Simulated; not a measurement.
## VO: frozen-core PAW against all-electron methods

```
CELL_PARAMETERS angstrom
0.00000 2.03550 2.03550
2.03550 0.00000 2.03550
2.03550 2.03550 0.00000
ATOMIC_POSITIONS crystal
V 0.50000 0.50000 0.50000
O 0.00000 0.00000 0.00000
```

Atoms are numbered in the order listed.

The cell comes from COD entry 1537725, which wasn't checked; take it as a given geometry.

Semilocal functionals without U often leave such compounds metallic or with too small a gap, and the real magnetic order may differ.

Methods: DFT, PBE, PAW with the program's default frozen-core files, scalar-relativistic; DFT, PBE, all-electron PAW with datasets made for the crystal, scalar-relativistic; DFT, PBE, all-electron LAPW, scalar-relativistic.

For PAW: a Γ-centred 14×14×14 k mesh, Fermi–Dirac smearing of 0.05 eV, cutoff 420 eV, spin-polarised from start moments V1 1.5 μB (the moments died away, and the run ended non-magnetic). The crystal-made all-electron datasets (AE datasets) take a cutoff of 460 eV at this cell. LAPW targets a basis error of 1 meV/atom. The runs share mesh, smearing and spin set-up. Plane-wave (PAW) pressures include the program's estimate of the Pulay term.

Stress and pressure are positive in compression.

Levels count from the Fermi level.

```
                      quantity     PAW  AE datasets    LAPW
                pressure (GPa)   24.05        23.95   23.95
highest filled level at W (eV)  -0.839       -0.841  -0.841
  lowest empty level at W (eV)   1.193        1.192   1.192
highest filled level at U (eV)  -2.195       -2.198  -2.198
  lowest empty level at U (eV)   0.735        0.735   0.735
highest filled level at X (eV)  -4.357       -4.362  -4.362
  lowest empty level at X (eV)   0.517        0.514   0.514
```

Run times: 3 timed runs behind this (inputs of 2 atoms) took 30 s to 2.1 min of wall time each, on one thread (processor not recorded). The program was a development build.
